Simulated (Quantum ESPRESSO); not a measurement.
Here is a Quantum ESPRESSO 7.5 calculation.

The input scf.in:

```
&CONTROL
  calculation = 'scf'
  prefix = 'pwscf'
  outdir = './tmp'
  pseudo_dir = './pseudo'
/
&SYSTEM
  ibrav = 0
  A = 4.13777675
  nat = 2
  ntyp = 2
  ecutwfc = 66
  nbnd = 20
  occupations = 'smearing'
  smearing = 'fd'
  degauss = 0.00367493
  force_symmorphic = .true.
/
&ELECTRONS
  conv_thr = 4d-10
  electron_maxstep = 120
  mixing_beta = 0.5
/
ATOMIC_SPECIES
Hg   200.5920 Hg.upf
S     32.0600 S.upf
CELL_PARAMETERS alat
   0.0000000000    0.7071067814    0.7071067814
   0.7071067814    0.0000000000    0.7071067814
   0.7071067814    0.7071067814    0.0000000000
ATOMIC_POSITIONS alat
Hg     0.0000000000    0.0000000000    0.0000000000
S      1.0606601722    1.0606601722    1.0606601722
K_POINTS automatic
16 16 16 0 0 0
```

The input nscf.in:

```
&CONTROL
  calculation = 'nscf'
  prefix = 'pwscf'
  outdir = './tmp'
  pseudo_dir = './pseudo'
/
&SYSTEM
  ibrav = 0
  A = 4.13777675
  nat = 2
  ntyp = 2
  ecutwfc = 66
  nbnd = 38
  occupations = 'smearing'
  smearing = 'fd'
  degauss = 0.00367493
  force_symmorphic = .true.
/
&ELECTRONS
  conv_thr = 1d-08
  diago_full_acc = .true.
  diago_thr_init = 1d-06
/
ATOMIC_SPECIES
Hg   200.5920 Hg.upf
S     32.0600 S.upf
CELL_PARAMETERS alat
   0.0000000000    0.7071067814    0.7071067814
   0.7071067814    0.0000000000    0.7071067814
   0.7071067814    0.7071067814    0.0000000000
ATOMIC_POSITIONS alat
Hg     0.0000000000    0.0000000000    0.0000000000
S      1.0606601722    1.0606601722    1.0606601722
K_POINTS automatic
16 16 16 0 0 0
```

Potentials or basis: PseudoDojo 0.4.1 SR PBEsol standard.

Launch:

```sh
$ OMP_NUM_THREADS=1 pw.x -in scf.in > scf.out
$ OMP_NUM_THREADS=1 pw.x -in nscf.in > nscf.out
```

Q: Predict the band gap on the k mesh, mean-field level.

A: None (metal or under the smearing width).

Spin-orbit coupling is left out, which matters for the levels of Hg.

The PBEsol single point behind this (2 atoms in its input) took 5.4 min (wall time) on one thread of Arm Neoverse V2. The host was shared with other jobs, which can slow a run.
